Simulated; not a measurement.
## What spin–orbit coupling does to the bands of AlRh

```yaml
crystal:
  lattice:
    - [2.97732, 0.00000, 0.00000]
    - [0.00000, 2.97732, 0.00000]
    - [0.00000, 0.00000, 2.97732]
  atoms:
    - { symbol: Al, position: [0.00000, 0.00000, 0.00000] }
    - { symbol: Rh, position: [0.50000, 0.50000, 0.50000] }
```

Atoms are numbered in the order listed.

Structure from Materials Project entry mp-364 (possibly hypothetical), not relaxed further.

Methods: DFT, PBE, all-electron LAPW, scalar-relativistic; DFT, PBE, all-electron LAPW, Dirac equation with spin-orbit coupling.

Settings: a Γ-centred 11×11×11 k mesh, Fermi–Dirac smearing of 0.03 eV, basis error target 0.5 meV/atom, no spin polarisation.

Levels between -4 and 2 eV, each run counted from its own valence-band top where it has a gap, else its Fermi level. Scalar levels are listed once for both spins; with the coupling every spinor state is counted. Levels near the edges of the range can cross them.

(1) At Γ (0.000, 0.000, 0.000) the scalar-relativistic levels are -1.80 (×3). What are they with spin–orbit coupling?

(2) At X (0.000, 0.500, 0.000) the scalar-relativistic levels are -3.31 (×2), -1.60, 0.21. What are they with spin–orbit coupling?

(3) At R (0.500, 0.500, 0.500) the scalar-relativistic levels are -0.55 (×2), 1.65. What are they with spin–orbit coupling?

Answers

(1) -1.89 (×4), -1.63 (×2).

(2) -3.39 (×2), -3.24 (×2), -1.58 (×2), 0.21 (×2).

(3) -0.55 (×4), 1.65 (×2).

Cost: of two timed runs behind this (inputs of 2 atoms), the shorter needed 16 s of wall time and the longer 1.9 min, on one thread (processor not recorded). Launch command: `dft run input.yaml --threads 1 --pin off --max-ram 2048MiB --backend cpu --events-out ev --progress --plain --runs-dir out`. The program was a development build.
